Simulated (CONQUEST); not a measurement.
Runs of CONQUEST 1.3 on PbSe (Clausthalite). Symmetry: Fm-3m, No. 225, cubic system. Conventional cell: a = 6.121 Å, b = 6.121 Å, c = 6.121 Å, α = 90.00°, β = 90.00°, γ = 90.00°. Around Pb (site symmetry m-3m) lie 6 Se at 3.06 Å. Around Se (site symmetry m-3m) lie 6 Pb at 3.06 Å. 

```csv
task,level,potentials or basis,spin,cell,k mesh,smearing,gap on the mesh (eV),pressure (GPa),largest force (eV/Å)
single point,PBE,"PseudoDojo NC PBE, DZP, multi-site functions of range 6.5 bohr, grid cutoff 120 Ha",off,"atoms moved at random, drawn with an rms of 0.05 Å",6 × 6 × 5,fermi-dirac 0.05 eV,1.05,4.1,0.06
single point,PBE,"PseudoDojo NC PBE, DZP, multi-site functions of range 8 bohr, grid cutoff 120 Ha",off,"atoms moved at random, drawn with an rms of 0.05 Å",6 × 6 × 5,fermi-dirac 0.05 eV,1.05,4.1,0.06
single point,PBE,"PseudoDojo NC PBE, DZP, multi-site functions of range 10 bohr, grid cutoff 120 Ha",off,"atoms moved at random, drawn with an rms of 0.05 Å",6 × 6 × 5,fermi-dirac 0.05 eV,0.82,3.2,0.05
single point,PBE,"PseudoDojo NC PBE, SZP, grid cutoff 120 Ha",off,as given,8 × 8 × 6,fermi-dirac 0.05 eV,(a),3.5,-
single point,AM05,"PseudoDojo NC PBEsol, SZ, grid cutoff 100 Ha","collinear, random start",as given,5 × 5 × 4,methfessel-paxton of order 1 0.1 eV,-,3.7,-
single point,PBE,"PseudoDojo NC PBE, SZP, grid cutoff 120 Ha",off,as given,6 × 6 × 5,fermi-dirac 0.05 eV,-,3.5,-
single point,PBE,"PseudoDojo NC PBE, DZP, multi-site functions of range 12 bohr, grid cutoff 120 Ha",off,"atoms moved at random, drawn with an rms of 0.05 Å",6 × 6 × 5,fermi-dirac 0.05 eV,0.82,3.0,0.05
```

Estimate the missing entries.

(a) 0.58.

Caveats: the basis of atomic orbitals isn't converged, which shifts pressures, moduli and gaps; spin-orbit coupling is left out, which as a rule narrows the gap of such compounds by several tenths of an eV (some runs); multi-site functions contract the basis, which raises the energy a little and makes forces and stress less exact (some runs); an odd mesh through Γ misses points on the zone boundary, where band edges often lie (some runs); the atomic basis is small (some runs); the run breaks the cell's symmetry a little (some runs); the box holds several primitive cells, so bands are folded and the points are those of the box's own zone (some runs).

A k mesh can miss the band edges, and the runs leave out spin-orbit coupling on Pb, Se.

Wall times: AM05 single point, 12 s; PBE single point (6 runs), 49 s to 1.7 min each. They ran on one thread of various AMD EPYC and Intel Xeon processors. Launch command: `Conquest`. This isn't a like-for-like benchmark. The hosts were shared, so the times are rough.
